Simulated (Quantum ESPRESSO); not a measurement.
The system is CrBr2.

```
Br Cr
1.0
     3.74467   -1.83106    0.00000
     3.74467    1.83106    0.00000
    -0.72685    0.00000    6.46595
Br Cr
2 1
Direct
  0.35423 0.35423 0.76677
  0.64577 0.64577 0.23323
  0.00000 0.00000 0.00000
```

The cell is a database's computed one.

Base run:

| Quantity | Value |
| --- | --- |
| Program | Quantum ESPRESSO 7.5 |
| Functional | PBEsol |
| Potentials or basis | GBRV 1.5 PBEsol |
| Cutoff | 612 eV |
| Density cutoff | 4898 eV |
| k mesh | 8 × 8 × 4 |
| Occupations | fermi-dirac, width 0.05 eV |
| Spin | collinear spin, ferromagnetic start |
| Starting moments | [0.0, 0.0, 3.0] μB |

Its results: band gap on the k mesh 0.39 eV, indirect (least direct gap 0.60 eV); pressure -2.3 GPa; net moment 4.00 μB per cell; site moments Br -0.02; Cr +3.51 μB; largest force 0.382 eV/Å.

Question: The run is repeated on the same cell with these changes: functional from PBEsol to LDA; potentials or basis from GBRV 1.5 PBEsol to GBRV 1.5 LDA. What comes out?

Answer: Band gap on the k mesh 0.26 eV, indirect (least direct gap 0.47 eV); pressure -4.1 GPa; net moment 4.00 μB per cell; site moments Br -0.01; Cr +3.49 μB; largest force 0.556 eV/Å.

Caveats: some levels on the path didn't converge (some runs); this functional lacks dispersion, which binds the layers, so the pressure and a relaxed spacing across them are unreliable (some runs).

A k mesh can miss the band edges.

Wall time of the runs with 3 atoms in the input: LDA band structure, 2 min; PBEsol band structure, 3.4 min. They ran on 2 MPI ranks of Intel Xeon 6975P-C (Granite Rapids). Each time covers all that its run computed. The hosts were shared with other jobs, which can slow a run.
